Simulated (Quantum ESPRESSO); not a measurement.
# K2S (Fm-3m) in Quantum ESPRESSO: reference runs

How does K2S come out in PBE? The cell is run as given and disturbed, then over a range of volumes.

Program: Quantum ESPRESSO 7.5. These are calculated values, not measurements. Logs are shortened: lines on timing, memory, paths and dates and some standing lists are left out, and cuts for length are marked.

## Step 1: The crystal as given

Symmetry: Fm-3m, No. 225, cubic system. Conventional cell: a = 7.414 Å, b = 7.414 Å, c = 7.414 Å, α = 90.00°, β = 90.00°, γ = 90.00°. K (site symmetry -43m) has 4 S at 3.21 Å as nearest neighbours. Around S (site symmetry m-3m) lie 8 K at 3.21 Å.

The cell is a database's computed one.

## Step 2: Single point, PBE

pw.in reads:

```
&CONTROL
  calculation = 'scf'
  prefix = 'pwscf'
  outdir = './tmp'
  pseudo_dir = './pseudo'
  tprnfor = .true.
  tstress = .true.
  disk_io = 'nowf'
/
&SYSTEM
  ibrav = 0
  nat = 3
  ntyp = 2
  ecutwfc = 60
  ecutrho = 480
  nbnd = 19
  occupations = 'smearing'
  smearing = 'fd'
  degauss = 0.00367493
/
&ELECTRONS
  conv_thr = 6d-10
  electron_maxstep = 120
  mixing_beta = 0.5
/
ATOMIC_SPECIES
K     39.0983 K.pbe-spn-kjpaw_psl.1.0.0.UPF
S     32.0600 s_pbe_v1.4.uspp.F.UPF
CELL_PARAMETERS angstrom
   0.0000000000    3.7069394613    3.7069394613
   3.7069394613    0.0000000000    3.7069394613
   3.7069394613    3.7069394613    0.0000000000
ATOMIC_POSITIONS crystal
K      0.2500000000    0.2500000000    0.2500000000
K      0.7500000000    0.7500000000    0.7500000000
S      0.0000000000    0.0000000000    0.0000000000
K_POINTS automatic
6 6 6 0 0 0
```

Potentials or basis: SSSP 1.3 efficiency PBE.

The run is started by

```sh
$ OMP_NUM_THREADS=1 pw.x -in pw.in > pw.out
```

pw.out:

```text
This program is part of the open-source Quantum ESPRESSO suite
     for quantum simulation of materials; please cite
         "P. Giannozzi et al., J. Phys.:Condens. Matter 21 395502 (2009);
         "P. Giannozzi et al., J. Phys.:Condens. Matter 29 465901 (2017);
         "P. Giannozzi et al., J. Chem. Phys. 152 154105 (2020);
     in publications or presentations arising from this work. More details at

     file K.pbe-spn-kjpaw_psl.1.0.0.UPF: wavefunction(s)  3S renormalized
     Message from routine setup:
     using ibrav=0 with symmetry is DISCOURAGED, use correct ibrav instead

     G-vector sticks info
     --------------------
     sticks:   dense  smooth     PW     G-vecs:    dense   smooth      PW
     Sum        3253    1627    463               122157    43215    6615

     Using Slab Decomposition

     bravais-lattice index     =            0
     lattice parameter (alat)  =       9.9067  a.u.
     unit-cell volume          =     687.5006 (a.u.)^3
     number of atoms/cell      =            3
     number of atomic types    =            2
     number of electrons       =        24.00
     number of Kohn-Sham states=           19
     kinetic-energy cutoff     =      60.0000  Ry
     charge density cutoff     =     480.0000  Ry
     scf convergence threshold =      6.0E-10
     mixing beta               =       0.5000
     number of iterations used =            8  plain     mixing
     Exchange-correlation=  SLA  PW   PBX  PBC
                           (   1   4   3   4   0   0   0)

     celldm(1)=   9.906708  celldm(2)=   0.000000  celldm(3)=   0.000000
     celldm(4)=   0.000000  celldm(5)=   0.000000  celldm(6)=   0.000000

     crystal axes: (cart. coord. in units of alat)
               a(1) = (   0.000000   0.707107   0.707107 )
               a(2) = (   0.707107   0.000000   0.707107 )
               a(3) = (   0.707107   0.707107   0.000000 )

     reciprocal axes: (cart. coord. in units 2 pi/alat)
               b(1) = ( -0.707107  0.707107  0.707107 )
               b(2) = (  0.707107 -0.707107  0.707107 )
               b(3) = (  0.707107  0.707107 -0.707107 )

     PseudoPot. # 1 for K  read from file:
     K.pbe-spn-kjpaw_psl.1.0.0.UPF
     Pseudo is Projector augmented-wave + core cor, Zval =  9.0
     Generated using "atomic" code by A. Dal Corso  v.5.1
     Shape of augmentation charge: PSQ
     Using radial grid of 1165 points,  6 beta functions with:
                l(1) =   0
                l(2) =   0
                l(3) =   1
                l(4) =   1
                l(5) =   2
                l(6) =   2
     Q(r) pseudized with 0 coefficients

     PseudoPot. # 2 for S  read from file:
     s_pbe_v1.4.uspp.F.UPF
     Pseudo is Ultrasoft + core correction, Zval =  6.0
     Generated by new atomic code, or converted to UPF format
     Using radial grid of  907 points,  6 beta functions with:
                l(1) =   0
                l(2) =   0
                l(3) =   1
                l(4) =   1
                l(5) =   2
                l(6) =   2
     Q(r) pseudized with  8 coefficients,  rinner =    1.300   1.300   1.300
                                                       1.300   1.300

     atomic species   valence    mass     pseudopotential
     K                 9.00    39.09830     K ( 1.00)
     S                 6.00    32.06000     S ( 1.00)

     48 Sym. Ops., with inversion, found

   Cartesian axes

     site n.     atom                  positions (alat units)
         1        K      tau(   1) = (   0.3535534   0.3535534   0.3535534  )
         2        K      tau(   2) = (   1.0606602   1.0606602   1.0606602  )
         3        S      tau(   3) = (   0.0000000   0.0000000   0.0000000  )

     number of k points=    16  Fermi-Dirac smearing, width (Ry)=  0.0037
                       cart. coord. in units 2pi/alat
        k(    1) = (   0.0000000   0.0000000   0.0000000), wk =   0.0092593
        k(    2) = (   0.1178511   0.1178511  -0.1178511), wk =   0.0740741
[... 52 lines left out ...]

   -26.5561 -26.5156 -10.1577 -10.1186 -10.1186 -10.0522 -10.0008 -10.0008
    -6.8132   2.0859   2.5499   2.5499   6.5774   8.3151   8.3151   8.5691
    10.1211  10.2852  10.2853

          k =-0.3536-0.3536 0.3536 (  5396 PWs)   bands (ev):

   -26.5357 -26.5356 -10.1605 -10.0808 -10.0665 -10.0665 -10.0569 -10.0569
    -6.7675   2.0337   2.5820   2.5820   7.3584   7.6471   8.4564   8.4564
    10.2243  10.2249  10.3665

          k = 0.2357 0.0000-0.0000 (  5373 PWs)   bands (ev):

   -26.5700 -26.5025 -10.1865 -10.1865 -10.0976 -10.0528  -9.9271  -9.9271
    -6.8948   2.2171   2.5053   2.5053   5.7307   7.8784   8.3244   9.9284
    10.0165  10.0516  10.0516

          k = 0.3536 0.1179-0.1179 (  5415 PWs)   bands (ev):

   -26.5592 -26.5125 -10.2001 -10.1832 -10.1461 -10.0290  -9.9456  -9.9375
    -6.8164   2.0845   2.5259   2.5613   6.4730   7.7695   8.5424   9.1119
     9.6735  10.0614  10.7251

          k =-0.2357-0.4714 0.4714 (  5394 PWs)   bands (ev):

   -26.5422 -26.5288 -10.2411 -10.1608 -10.1458  -9.9984  -9.9797  -9.9658
    -6.7568   2.0905   2.4884   2.5983   6.8740   7.9475   8.6129   8.6869
     9.8555   9.9190  10.7015

          k =-0.1179-0.3536 0.3536 (  5392 PWs)   bands (ev):

   -26.5473 -26.5239 -10.2435 -10.1306 -10.0828 -10.0588 -10.0405  -9.9248
    -6.7708   2.1188   2.4723   2.5792   6.8453   7.9470   8.4416   8.8918
     9.8366   9.8936  10.4509

          k = 0.0000-0.2357 0.2357 (  5392 PWs)   bands (ev):

   -26.5630 -26.5090 -10.2094 -10.1176 -10.1047 -10.0576 -10.0115  -9.9184
    -6.8460   2.1607   2.5000   2.5231   6.2188   8.0984   8.1619   9.3978
     9.7918  10.1936  10.3059

          k = 0.4714 0.0000-0.0000 (  5425 PWs)   bands (ev):

   -26.5557 -26.5153 -10.2692 -10.2168 -10.2168  -9.9466  -9.9090  -9.9090
    -6.7759   1.9678   2.6019   2.6019   6.4486   7.9509   8.4926   8.8674
    10.1027  10.1027  10.5775

          k =-0.1179-0.5893 0.5893 (  5402 PWs)   bands (ev):

   -26.5469 -26.5236 -10.3338 -10.2151 -10.2085  -9.9262  -9.9211  -9.8944
    -6.7344   2.0042   2.5459   2.6311   6.3571   8.1479   8.6702   9.1445
     9.8356  10.1520  10.5819

          k =-0.0000-0.4714 0.4714 (  5396 PWs)   bands (ev):

   -26.5353 -26.5353 -10.3223 -10.1876 -10.1592  -9.9826  -9.9691  -9.8848
    -6.7325   2.2184   2.3300   2.6198   6.5382   8.1142   8.8959   8.9814
     9.5106   9.9793  10.6835

          k =-0.7071 0.0000 0.0000 (  5434 PWs)   bands (ev):

   -26.5486 -26.5217 -10.3706 -10.2317 -10.2317  -9.8999  -9.8999  -9.8690
    -6.7228   1.9079   2.6476   2.6476   6.1609   7.9320   9.2212   9.2556
    10.2226  10.2226  10.3756

          k =-0.2357-0.4714 0.7071 (  5396 PWs)   bands (ev):

   -26.5490 -26.5220 -10.2764 -10.2133 -10.1382  -9.9996  -9.9562  -9.9009
    -6.7597   2.0903   2.4756   2.5987   6.6100   8.0614   8.6404   8.7748
     9.6790  10.2269  10.6036

          k =-0.1179-0.3536 0.5893 (  5400 PWs)   bands (ev):

   -26.5353 -26.5353 -10.3136 -10.2322 -10.0722 -10.0698  -9.9107  -9.9071
    -6.7325   2.2072   2.3414   2.6200   6.5425   8.2730   8.5172   9.0087
     9.8312   9.9325  10.6215

          k =-0.7071 0.2357 0.0000 (  5386 PWs)   bands (ev):

   -26.5419 -26.5285 -10.3531 -10.2504 -10.1513  -9.9855  -9.8923  -9.8767
    -6.7213   2.0870   2.4557   2.6362   6.3125   8.1456   8.7249   9.5461
     9.5964  10.1563  10.4326

     the Fermi energy is     3.9737 ev

!    total energy              =    -250.35699031 Ry
     estimated scf accuracy    <          1.2E-10 Ry
     smearing contrib. (-TS)   =      -0.00000000 Ry
     internal energy E=F+TS    =    -250.35699031 Ry

     The total energy is F=E-TS. E is the sum of the following terms:
     one-electron contribution =     -52.72051107 Ry
     hartree contribution      =      34.03796784 Ry
     xc contribution           =     -31.07726022 Ry
     ewald contribution        =     -89.76014090 Ry
     one-center paw contrib.   =    -110.83704595 Ry

     convergence has been achieved in  10 iterations

     Forces acting on atoms (cartesian axes, Ry/au):

     atom    1 type  1   force =     0.00000000   -0.00000000    0.00000000
     atom    2 type  1   force =    -0.00000000    0.00000000   -0.00000000
     atom    3 type  2   force =     0.00000000    0.00000000   -0.00000000

     Total force =     0.000000     Total SCF correction =     0.000000

     Computing stress (Cartesian axis) and pressure

          total   stress  (Ry/bohr**3)                   (kbar)     P=        3.53
   0.00002400   0.00000000   0.00000000            3.53        0.00        0.00
   0.00000000   0.00002400   0.00000000            0.00        3.53        0.00
   0.00000000   0.00000000   0.00002400            0.00        0.00        3.53

=------------------------------------------------------------------------------=
   JOB DONE.
=------------------------------------------------------------------------------=
```

Run time: 76 s. Hardware: 1 thread of AMD EPYC 7R43 (Zen 3), shared host; peak memory 0.5 GiB.

Results:

```yaml
Free_energy: -3406.2804 eV
Pressure: 0.4 GPa
Band_gap_on_the_k_mesh: 2.37 eV, indirect (least direct gap 2.57 eV)
```

Levels at points of the mesh, in eV from the valence-band top:
| k point | band 8 | band 9 | band 10 | band 11 | band 12 | band 13 | band 14 | band 15 | band 16 | band 17 |
| --- | --- | --- | --- | --- | --- | --- | --- | --- | --- | --- |
| (0.00, 0.00, 0.00) | -12.58 | -9.61 | -0.19 | -0.19 | -0.19 | 2.37 | 5.46 | 5.46 | 7.45 | 7.45 |
| (0.00, 0.00, -0.50) | -12.70 | -9.42 | -0.61 | -0.07 | -0.07 | 4.71 | 5.00 | 5.81 | 5.81 | 7.58 |
| (0.00, -0.50, -0.50) | -12.52 | -9.37 | -0.74 | 0.00 | 0.00 | 3.51 | 5.28 | 6.57 | 6.61 | 7.57 |

## Step 3: Single point, PBE (atoms moved at random, drawn with an rms of 0.05 Å)

pw.in: that of step 2 with these lines changed.

```diff
@@ -33,5 +33,5 @@
 ATOMIC_POSITIONS crystal
-K      0.2500000000    0.2500000000    0.2500000000
-K      0.7500000000    0.7500000000    0.7500000000
-S      0.0000000000    0.0000000000    0.0000000000
+K      0.2558250000    0.2388360000    0.2585610000
+K      0.7480630000    0.7526080000    0.7573620000
+S     -0.0087930000    0.0133540000    0.0018330000
 K_POINTS automatic
```

Potentials or basis: SSSP 1.3 efficiency PBE.

The run is started by

```sh
$ OMP_NUM_THREADS=1 pw.x -in pw.in > pw.out
```

Run time: 4 min. Hardware: 1 thread of AMD EPYC 7R43 (Zen 3), shared host; peak memory 0.64 GiB.

The run converged. Its results:

- Free energy: -3406.2718 eV
- Pressure: 0.4 GPa
- Largest force: 0.164 eV/Å
- Band gap on the k mesh: 2.37 eV, indirect (least direct gap 2.55 eV)

Forces on the atoms (eV/Å):
```
K    0.092 -0.100  0.038
K   -0.004 -0.032  0.006
S   -0.088  0.131 -0.043
```

Stress tensor (GPa, compression positive):
```
 0.40  0.02 -0.06
 0.02  0.38  0.08
-0.06  0.08  0.40
```

Levels at points of the mesh, in eV from the valence-band top:
| k point | band 10 | band 11 | band 12 | band 13 | band 14 | band 15 |
| --- | --- | --- | --- | --- | --- | --- |
| (0.00, 0.00, 0.00) | -0.21 | -0.20 | -0.18 | 2.37 | 5.46 | 5.46 |
| (0.00, 0.00, -0.50) | -0.62 | -0.07 | -0.07 | 4.70 | 4.99 | 5.76 |
| (0.00, -0.50, -0.50) | -0.74 | -0.01 | 0.00 | 3.51 | 5.28 | 6.55 |
| (0.50, 0.50, 0.50) | -0.62 | -0.07 | -0.06 | 4.69 | 4.98 | 5.76 |
| (-0.50, 0.00, 0.00) | -0.62 | -0.06 | -0.06 | 4.68 | 4.98 | 5.76 |
| (0.00, -0.50, 0.00) | -0.62 | -0.08 | -0.08 | 4.72 | 5.03 | 5.80 |
| (-0.50, 0.00, -0.50) | -0.74 | -0.01 | 0.00 | 3.51 | 5.28 | 6.56 |
| (-0.50, -0.50, 0.00) | -0.74 | -0.01 | 0.00 | 3.51 | 5.28 | 6.55 |

## Step 4: Single point, PBE, 31.92 Å³/atom

pw.in reads:

```
&CONTROL
  calculation = 'scf'
  prefix = 'pwscf'
  outdir = './tmp'
  pseudo_dir = './pseudo'
  tprnfor = .true.
  tstress = .true.
  disk_io = 'nowf'
/
&SYSTEM
  ibrav = 0
  nat = 3
  ntyp = 2
  ecutwfc = 60
  ecutrho = 480
  nbnd = 19
  occupations = 'smearing'
  smearing = 'fd'
  degauss = 0.00367493
/
&ELECTRONS
  conv_thr = 6d-10
  electron_maxstep = 120
  mixing_beta = 0.5
/
ATOMIC_SPECIES
K     39.0983 K.pbe-spn-kjpaw_psl.1.0.0.UPF
S     32.0600 s_pbe_v1.4.uspp.F.UPF
CELL_PARAMETERS angstrom
   0.0000000000    3.6312664021    3.6312664021
   3.6312664021    0.0000000000    3.6312664021
   3.6312664021    3.6312664021    0.0000000000
ATOMIC_POSITIONS crystal
K      0.2500000000    0.2500000000    0.2500000000
K      0.7500000000    0.7500000000    0.7500000000
S      0.0000000000    0.0000000000    0.0000000000
K_POINTS automatic
6 6 6 0 0 0
```

The run is started by

```sh
$ OMP_NUM_THREADS=1 pw.x -in pw.in > pw.out
```

Run time: 77 s. Hardware: 1 thread of AMD EPYC 7R43 (Zen 3), shared host; peak memory 0.47 GiB.

It converged, with:

```yaml
Free_energy: -3406.2408 eV
Pressure: 1.8 GPa
Band_gap_on_the_k_mesh: 2.53 eV, indirect (least direct gap 2.79 eV)
```

## Step 5: Single point, PBE, 32.60 Å³/atom

pw.in: that of step 4 with these lines changed.

```diff
@@ -29,5 +29,5 @@
 CELL_PARAMETERS angstrom
-   0.0000000000    3.6312664021    3.6312664021
-   3.6312664021    0.0000000000    3.6312664021
-   3.6312664021    3.6312664021    0.0000000000
+   0.0000000000    3.6568395433    3.6568395433
+   3.6568395433    0.0000000000    3.6568395433
+   3.6568395433    3.6568395433    0.0000000000
 ATOMIC_POSITIONS crystal
```

The run is started by

```sh
$ OMP_NUM_THREADS=1 pw.x -in pw.in > pw.out
```

Wall time 66 s (1 thread of AMD EPYC 7R43 (Zen 3), shared host); peak memory 0.47 GiB.

Results (log left out):

```
Free energy            : -3406.2601 eV
Pressure               : 1.2 GPa
Band gap on the k mesh : 2.48 eV, indirect (least direct gap 2.71 eV)
```

## Step 6: Single point, PBE, 33.28 Å³/atom

pw.in: that of step 5 with these lines changed.

```diff
@@ -29,5 +29,5 @@
 CELL_PARAMETERS angstrom
-   0.0000000000    3.6568395433    3.6568395433
-   3.6568395433    0.0000000000    3.6568395433
-   3.6568395433    3.6568395433    0.0000000000
+   0.0000000000    3.6820599233    3.6820599233
+   3.6820599233    0.0000000000    3.6820599233
+   3.6820599233    3.6820599233    0.0000000000
 ATOMIC_POSITIONS crystal
```

Potentials or basis: SSSP 1.3 efficiency PBE.

The run is started by

```sh
$ OMP_NUM_THREADS=1 pw.x -in pw.in > pw.out
```

It took 58 s on 1 thread of AMD EPYC 7R43 (Zen 3), shared host; peak memory 0.48 GiB.

The run converged. Its results:

```
Free energy            : -3406.2730 eV
Pressure               : 0.8 GPa
Band gap on the k mesh : 2.42 eV, indirect (least direct gap 2.64 eV)
```

## Step 7: Single point, PBE, 33.96 Å³/atom

pw.in: that of step 6 with these lines changed.

```diff
@@ -29,5 +29,5 @@
 CELL_PARAMETERS angstrom
-   0.0000000000    3.6820599233    3.6820599233
-   3.6820599233    0.0000000000    3.6820599233
-   3.6820599233    3.6820599233    0.0000000000
+   0.0000000000    3.7069394613    3.7069394613
+   3.7069394613    0.0000000000    3.7069394613
+   3.7069394613    3.7069394613    0.0000000000
 ATOMIC_POSITIONS crystal
```

The run is started by

```sh
$ OMP_NUM_THREADS=1 pw.x -in pw.in > pw.out
```

Wall time 60 s (1 thread of AMD EPYC 7R43 (Zen 3), shared host); peak memory 0.5 GiB.

Results (log left out):

```yaml
Free_energy: -3406.2804 eV
Pressure: 0.4 GPa
Band_gap_on_the_k_mesh: 2.37 eV, indirect (least direct gap 2.57 eV)
```

## Step 8: Single point, PBE, 34.64 Å³/atom

pw.in: that of step 7 with these lines changed.

```diff
@@ -29,5 +29,5 @@
 CELL_PARAMETERS angstrom
-   0.0000000000    3.7069394613    3.7069394613
-   3.7069394613    0.0000000000    3.7069394613
-   3.7069394613    3.7069394613    0.0000000000
+   0.0000000000    3.7314894447    3.7314894447
+   3.7314894447    0.0000000000    3.7314894447
+   3.7314894447    3.7314894447    0.0000000000
 ATOMIC_POSITIONS crystal
```

The run is started by

```sh
$ OMP_NUM_THREADS=1 pw.x -in pw.in > pw.out
```

It took 59 s on 1 thread of AMD EPYC 7R43 (Zen 3), shared host; peak memory 0.51 GiB.

The run converged. Its results:

| Item | Value |
| --- | --- |
| Free energy | -3406.2826 eV |
| Pressure | 0.0 GPa |
| Band gap on the k mesh | 2.32 eV, indirect (least direct gap 2.50 eV) |

## Step 9: Single point, PBE, 35.32 Å³/atom

pw.in: that of step 8 with these lines changed.

```diff
@@ -29,5 +29,5 @@
 CELL_PARAMETERS angstrom
-   0.0000000000    3.7314894447    3.7314894447
-   3.7314894447    0.0000000000    3.7314894447
-   3.7314894447    3.7314894447    0.0000000000
+   0.0000000000    3.7557205746    3.7557205746
+   3.7557205746    0.0000000000    3.7557205746
+   3.7557205746    3.7557205746    0.0000000000
 ATOMIC_POSITIONS crystal
```

Potentials or basis: SSSP 1.3 efficiency PBE.

The run is started by

```sh
$ OMP_NUM_THREADS=1 pw.x -in pw.in > pw.out
```

Wall time 61 s (1 thread of AMD EPYC 7R43 (Zen 3), shared host); peak memory 0.52 GiB.

It converged, with:

```yaml
Free_energy: -3406.2804 eV
Pressure: -0.4 GPa
Band_gap_on_the_k_mesh: 2.27 eV, indirect (least direct gap 2.43 eV)
```

## Step 10: Single point, PBE, 36.00 Å³/atom

pw.in: that of step 9 with these lines changed.

```diff
@@ -29,5 +29,5 @@
 CELL_PARAMETERS angstrom
-   0.0000000000    3.7557205746    3.7557205746
-   3.7557205746    0.0000000000    3.7557205746
-   3.7557205746    3.7557205746    0.0000000000
+   0.0000000000    3.7796430067    3.7796430067
+   3.7796430067    0.0000000000    3.7796430067
+   3.7796430067    3.7796430067    0.0000000000
 ATOMIC_POSITIONS crystal
```

The run is started by

```sh
$ OMP_NUM_THREADS=1 pw.x -in pw.in > pw.out
```

Run time: 64 s. Hardware: 1 thread of AMD EPYC 7R43 (Zen 3), shared host; peak memory 0.52 GiB.

It converged, with:

```yaml
Free_energy: -3406.2740 eV
Pressure: -0.7 GPa
Band_gap_on_the_k_mesh: 2.23 eV, indirect (least direct gap 2.37 eV)
```

## Step 11: Equation of state, PBE

No new run: the results of the series are fitted here.

What came out:

* Equilibrium volume: 34.63 Å³/atom
* Bulk modulus: 18.3 GPa
* Pressure derivative of the bulk modulus: 4.4

Energy against volume, from the lowest point:
```
volume (Å³/atom)  energy (meV/atom)
          31.921              13.93
          32.601               7.52
          33.280               3.20
          33.959               0.76
          34.638               0.00
          35.317               0.76
          35.997               2.88
```

## Step 12: The runs side by side

```csv
task,cell,gap on the mesh (eV),pressure (GPa)
single point,as given,2.37,0.4
single point,"atoms moved at random, drawn with an rms of 0.05 Å",2.37,0.4
equation of state,as given,-,-
```

Alike in all rows: level PBE; potentials or basis SSSP 1.3 efficiency PBE; no spin polarisation; k mesh 6 × 6 × 6; cutoff (eV) 816; smearing fermi-dirac 0.05 eV.

Absolute energies hang on the potentials; compare differences alone.
